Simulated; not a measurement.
ScAg:

```
Ag Sc
1.0
     3.41200    0.00000    0.00000
     0.00000    3.41200    0.00000
     0.00000    0.00000    3.41200
Ag Sc
1 1
Direct
  0.00000 0.00000 0.00000
  0.50000 0.50000 0.50000
```

Base run:

| Item | Value |
| --- | --- |
| Program | unnamed code |
| Functional | RPBE |
| Potentials or basis | built-in PAW |
| Cutoff | 420 eV (not typed: the program's choice for these potentials) |
| k mesh | 8 × 8 × 8 |
| Occupations | gaussian, width 0.1 eV |
| Spin | no spin polarisation |

Its results: band gap on the k mesh none (metal or under the smearing width); pressure 4.7 GPa.

Problem. The run is repeated on the same cell with these changes: functional from RPBE to PBE; occupations from gaussian, width 0.1 eV to gaussian, width 0.05 eV. What comes out?

Solution. Band gap on the k mesh none (metal or under the smearing width); pressure 1.7 GPa.

Caveats: the PAW data sets come from PBE, with cores solved anew for the run's functional, which leaves a small shift of forces and pressure (some runs).

Wall times with 2 atoms in the input: RPBE single point, 1 s; PBE single point, 1.2 s. They ran on 2 threads of Arm Neoverse V1. The times give a sense of scale, and aren't a controlled comparison. The hosts were shared, so the times are rough. The program was a development build.
